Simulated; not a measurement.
**AlAs: elastic constants from stress and strain**

```xyz
2
Lattice="0.0000 2.8304 2.8304 2.8304 0.0000 2.8304 2.8304 2.8304 0.0000" Properties=species:S:1:pos:R:3 pbc="T T T"
Al    0.0000    0.0000    0.0000
As    4.2456    4.2456    4.2456
```

Atoms are numbered in the order listed.

The cell is COD entry 1540257, as deposited and not checked against the literature; nothing was relaxed.

Theory: DFT, PBEsol, all-electron LAPW, scalar-relativistic.

Settings: a Γ-centred 10×10×10 k mesh, Fermi–Dirac smearing of 0.05 eV, basis error target 0.5 meV/atom, no spin polarisation.

The unstrained cell is at 0.52 GPa. Large strains and very small stresses are left out. Each strain is applied once, with fractional coordinates held (clamped ions), and σ below is the change of stress, positive in tension. One finite strain gives stress–strain coefficients at this pressure with an error of the order of the strain times third-order constants, a few per cent for each per cent of strain.

(1) With equal xy, yz and zx engineering shear strains of -1 %, the run gives σxy = -0.78 GPa and γxy = 2εxy = -0.0100. Which stiffness follows?

(2) With equal xy, yz and zx engineering shear strains of +1 %, the run gives σxy = 0.75 GPa and γxy = 2εxy = 0.0100. Which stiffness follows?

(3) The two estimates of C44 (clamped ions) differ. Why, and which value is best?

Answers

(1) C44 (clamped ions) = σxy/γxy = 78 GPa.

(2) C44 (clamped ions) = σxy/γxy = 75 GPa.

(3) Finite strains add third-order terms, which change sign with the strain; interpolating the two linearly to zero strain gives 77 GPa, the better value.

Timing: 3 timed runs behind this (inputs of 2 atoms) took 30 to 51 s of wall time each, on one thread of Arm Neoverse V1. Launch command: `dft run input.yaml --threads 1 --pin off --max-ram 3072MiB --backend cpu --events-out ev --progress --plain --runs-dir out`. The hosts were shared with other jobs. The program was a development build.
